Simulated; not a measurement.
# AlN: how the settings move a single-point run

How sensitive is a single-point run of AlN to its settings? A reference run comes first, then two runs with altered input.

Method: reference: DFT, r2SCAN, all-electron LAPW, scalar-relativistic; levels and slopes on a fine mesh, independent-particle optical spectra.

### 1 Starting point

Symmetry: F-43m, No. 216, cubic system. Conventional cell: a = 4.370 Å, b = 4.370 Å, c = 4.370 Å, α = 90.00°, β = 90.00°, γ = 90.00°. Around Al (site symmetry -43m) lie 4 N at 1.89 Å. Around N (site symmetry -43m) lie 4 Al at 1.89 Å.

As a file:

```
CELL_PARAMETERS angstrom
0.00000 2.18490 2.18490
2.18490 0.00000 2.18490
2.18490 2.18490 0.00000
ATOMIC_POSITIONS crystal
Al 0.00000 0.00000 0.00000
N 0.25000 0.25000 0.25000
```

### 2 Baseline

Input file input.yaml:

```yaml
crystal:
  lattice:
    - [0.0, 2.18489976701, 2.18489976701]
    - [2.18489976701, 0.0, 2.18489976701]
    - [2.18489976701, 2.18489976701, 0.0]
  atoms:
    - { symbol: Al, position: [0.0, 0.0, 0.0] }
    - { symbol: "N", position: [0.25, 0.25, 0.25] }
kpoints:
  mp_grid: { grid: [8, 8, 8] }
scf:
  occupations: { method: fixed }
hamiltonian:
  xc: r2scan
  pseudopotentials: { kind: all_electron, lapw: { basis_error: 0.001 } }
output:
  forces: true
  stress: true
  eigenvalues: true
  eigenstates:
    nscf_kmesh: { grid: [16, 16, 16] }
    de_dk: true
    e_range: [-9, 13.9409464552]
  optics:
    e_range: [0, 20]
    de: 0.2
    sigma: 0.25
    bands: { spectra_wanted_up_to: 20 }
    nscf_kmesh: { grid: [16, 16, 16] }
checkpoint:
  write: ck
  write_wavefunctions: false
```

Launch:

```sh
dft run input.yaml --threads 1 --pin off --max-ram 3072MiB --backend cpu --events-out ev --progress --plain --runs-dir out
```

Excerpt of the output:

```text
[...]
Basis set: ecut = 377.45582742430776 eV, 331 PW (Γ), exchange–correlation at level 3
[...]
k-points: 29 of 512 (time reversal used)
[...]
SCF iter   1: F=—  HF=-8106.587521 eV  |F-HF|=—  |Δ(HF+E_count)|=         —  Δρ=1.46e-1  dr2=5.35e0  dr2_τ=8.76e-1  ethr=2.97e-2  ⟨swp⟩=2.0  Hψ=2549  notcnv=0
preconditioner: auto → none  [insulator: Δε(μ)=6.083 eV  Ē_g=18.017 eV  n_scr=8 (ndim 8)  ℏωp=23.0 eV  f_vac=0.000  ε∞_Penn≈2.6]
[...]
SCF iter   2: F=—  HF=-8104.803690 eV  |F-HF|=—  |Δ(HF+E_count)|=    1.78e0  Δρ=3.31e-2  dr2=1.02e-1  dr2_τ=4.82e-1  ethr=5.66e-4  ⟨swp⟩=2.3  Hψ=2047  notcnv=0
[...]
SCF iter   8: F=—  HF=-8104.727933 eV  |F-HF|=—  |Δ(HF+E_count)|=   9.14e-9  Δρ=1.02e-6  dr2=9.87e-11  dr2_τ=2.95e-10  ethr=1.26e-10  ⟨swp⟩=3.0  Hψ=1295  notcnv=0
SCF iter   9: F=-8104.727933 eV  HF=-8104.727933 eV  |F-HF|=4.55e-12  |Δ(HF+E_count)|=  1.46e-10  Δρ=4.77e-8  dr2=2.66e-13  dr2_τ=3.98e-13  ethr=3.53e-12 (applied; sched 1.00e-12)  ⟨swp⟩=3.0  Hψ=1205  notcnv=0
[...]
SCF converged after 9 iterations
Free energy (F): -8104.727933 eV
[...]
E sigma→0 (E₀):  -8104.727933 eV
Fermi energy:    8.219789 eV
[...]
  P = ⅓ Tr σ = 0.0482 GPa (0.482 kbar)
[...]
```

Run time: 31 s. Hardware: 1 thread of Intel Xeon Platinum 8259CL at 2.50GHz (Skylake/Cascade Lake), shared host; peak memory 0.36 GiB.

### 3 Changed: scf.algorithm density_mixing, xc revpbe

Changes to input.yaml since step 2:

```diff
@@ -12,4 +12,5 @@
   occupations: { method: fixed }
+  algorithm: density_mixing
 hamiltonian:
-  xc: r2scan
+  xc: revpbe
   pseudopotentials: { kind: all_electron, lapw: { basis_error: 0.001 } }
```

Launch:

```sh
dft run input.yaml --threads 1 --pin off --max-ram 3072MiB --backend cpu --events-out ev --progress --plain --runs-dir out
```

Log, shortened:

```text
LAPW: plane waves up to 9.949 Å⁻¹, error target 1.0e-3 eV per atom; small_component_spin mean_spin; N in spheres of 0.908 Å, 7 of its electrons in bands, Dirac shells []; Al in spheres of 0.984 Å, 11 of its electrons in bands, Dirac shells [] (how accurate: [...]
Pseudopotentials: kind: all_electron
Pseudopotential: Al, LAPW, valence charge 11, lapw/all_electron/scalar/gaussian/Al, Koelling and Harmon's equation, gaussian nucleus
Pseudopotential: N, LAPW, valence charge 7, lapw/all_electron/scalar/gaussian/N, Koelling and Harmon's equation, gaussian nucleus
Functional definition: revPBE
[...]
davidson cushion auto → on  (no smearing: the cushion is to keep the highest requested band from converging to the state above it; pin scf.eigensolver.cushion to override)
Crystal: 2 atoms, lattice volume = 20.860 Å³
Basis set: ecut = 377.092143255532 eV, 331 PW (Γ), exchange–correlation at level 2
Bands: 13, of which v1, the nominal top of the filled ones, is band 9 counted from 1 (8 counted from 0)
Symmetry: 24 space group operations
Space group: F-43m (ITA 216), of the structure as read, at distance tolerance 2.8e-5 Å
k-points: 29 of 512 (time reversal used)
[...]
SCF iter   1: F=—  HF=-8105.824728 eV  |F-HF|=—  |Δ(HF+E_count)|=         —  Δρ=1.49e-1  dr2=5.55e0  ethr=3.08e-2  ⟨swp⟩=2.0  Hψ=2525  notcnv=0
[...]
the basis was enlarged: its passes take 347.2 KiB over the memory plan, 1 of 1 planned eigensolver slots
[...]
SCF iter   9: F=-8103.508672 eV  HF=-8103.508672 eV  |F-HF|=9.09e-12  |Δ(HF+E_count)|=  3.20e-10  Δρ=2.66e-8  dr2=9.75e-14  ethr=3.65e-12 (applied; sched 1.00e-12)  ⟨swp⟩=3.0  Hψ=1265  notcnv=0
[...]
NSCF: frozen V_eff on 145 k-points
NSCF: frozen V_eff on 145 k-points
SCF converged after 9 iterations
Free energy (F): -8103.508672 eV
[...]
E sigma→0 (E₀):  -8103.508672 eV
Fermi energy:    8.579224 eV
[...]
--- Forces (eV/Å), atoms counted from 1 ---
  atom   1  Al     0.00000000    -0.00000000    -0.00000000
  atom   2  N     -0.00000000     0.00000000    -0.00000000
[...]
--- Stress (GPa, compression-positive) ---
        7.249315       0.000000      -0.000000
        0.000000       7.249315       0.000000
       -0.000000       0.000000       7.249315
  P = ⅓ Tr σ = 7.2493 GPa (72.493 kbar)
--- Band table (eV; the first three rows and the last of 29) ---
  k-point 0: bands = ["-365.2228", "-91.9570", "-53.2767", "-53.2767", "-53.2767", "-6.4315", "8.5792", "8.5792", "8.5792", "12.7799", "21.2087", "21.2087", "21.2087"]
[...]
--- Fermi surface from the table of eigenstates not read: on its mesh, or on one of the eight of every second point, the electrons fill whole bands (an insulator's do; a metal wants a denser output.eigenstates.nscf_kmesh) ---
```

Run time: 29 s. Hardware: 1 thread of Intel Xeon Platinum 8259CL at 2.50GHz (Skylake/Cascade Lake), shared host; peak memory 0.31 GiB.

Total energies don't compare across a change of functional; the pressure goes from 0.0 to 7.2 GPa and the gap on the mesh goes from 3.94 to 3.35 eV. At this fixed cell a higher pressure means that this functional prefers a larger volume than the reference.

### 4 Changing settings: mp_grid.grid [12, 12, 12], n_extra_bands 2, scf.algorithm direct_min

Changes to input.yaml since step 2:

```diff
@@ -9,5 +9,7 @@
 kpoints:
-  mp_grid: { grid: [8, 8, 8] }
+  mp_grid: { grid: [12, 12, 12] }
 scf:
   occupations: { method: fixed }
+  n_extra_bands: 2
+  algorithm: direct_min
 hamiltonian:
```

Launch:

```sh
dft run input.yaml --threads 1 --pin off --max-ram 3072MiB --backend cpu --events-out ev --progress --plain --runs-dir out
```

Log, shortened:

```text
LAPW: plane waves up to 9.953 Å⁻¹, error target 1.0e-3 eV per atom; small_component_spin mean_spin; N in spheres of 0.908 Å, 7 of its electrons in bands, Dirac shells []; Al in spheres of 0.984 Å, 11 of its electrons in bands, Dirac shells [] (how accurate: [...]
scf.n_extra_bands = 2 over 9 filled bands (N_el = 18.0): the run solves 11 bands
[...]
[... 3 set-up lines as earlier in the session ...]
Functional definition: r2SCAN
[...]
davidson cushion auto → on  (no smearing: the cushion is to keep the highest requested band from converging to the state above it; pin scf.eigensolver.cushion to override)
[...]
Free energy (F): -8104.728029 eV
[...]
E sigma→0 (E₀):  -8104.728029 eV
Fermi energy:    8.219642 eV
[...]
--- Forces (eV/Å), atoms counted from 1 ---
  atom   1  Al     0.00000000    -0.00000000     0.00000000
  atom   2  N     -0.00000000     0.00000000    -0.00000000
[...]
--- Stress (GPa, compression-positive) ---
        0.048464      -0.000000       0.000000
       -0.000000       0.048464       0.000000
        0.000000       0.000000       0.048464
  P = ⅓ Tr σ = 0.0485 GPa (0.485 kbar)
--- Band table (eV; the first three rows and the last of 72) ---
  k-point 0: bands = ["-369.6486", "-95.4998", "-55.1923", "-55.1923", "-55.1923", "-7.5363", "8.2196", "8.2196", "8.2196", "13.0863", "21.7350"]
[...]
--- Fermi surface from the table of eigenstates not read: on its mesh, or on one of the eight of every second point, the electrons fill whole bands (an insulator's do; a metal wants a denser output.eigenstates.nscf_kmesh) ---
```

It took 53 s on 1 thread of Intel Xeon Platinum 8259CL at 2.50GHz (Skylake/Cascade Lake), shared host; peak memory 0.4 GiB.

Changing the k-point mesh, band count and solver hardly moves the energy: 0.0 meV/atom.

### 5 Comparison

```
                                                                    run     ending   energy change  pressure (GPa)  gap (eV)  force (eV/Å)  cycles  time
                                                              reference  converged               0             0.0      3.94          0.00       -  31 s
                             1: scf.algorithm density_mixing, xc revpbe  converged  not comparable             7.2      3.35          0.00       9  29 s
2: mp_grid.grid [12, 12, 12], n_extra_bands 2, scf.algorithm direct_min  converged    0.0 meV/atom             0.0      3.94          0.00       8  53 s
```

Residual by cycle in the longest SCF loop of each run; runs are numbered as in the table. The quantity is the density residual dr2, in eV.

```
cycle  reference    run 1    run 2
    1       5.35     5.55     5.35
    2      0.102    0.256    0.846
    3     0.0561   0.0515  0.00121
    4     1.9e-5   3.1e-5   8.6e-7
    5     6.3e-6   9.2e-6   3.5e-8
    6     1.4e-6   5.8e-7   3.2e-9
    7     2.3e-8   1.2e-8  3.1e-12
    8    9.9e-11  5.2e-11  1.2e-13
    9    2.7e-13  9.8e-14        -
```

«mp_grid.grid [12, 12, 12], n_extra_bands 2, scf.algorithm direct_min» leaves the energy as it was. The pressure spans 0.0 to 7.2 GPa over the reference and the converged variants. The gap spans 3.35 to 3.94 eV over the reference and the converged variants (gaps read on unlike meshes, which can miss the band edges).

The gaps are Kohn-Sham values of a semilocal functional, not quasiparticle or optical gaps. Such gaps usually fall short of the measured ones.
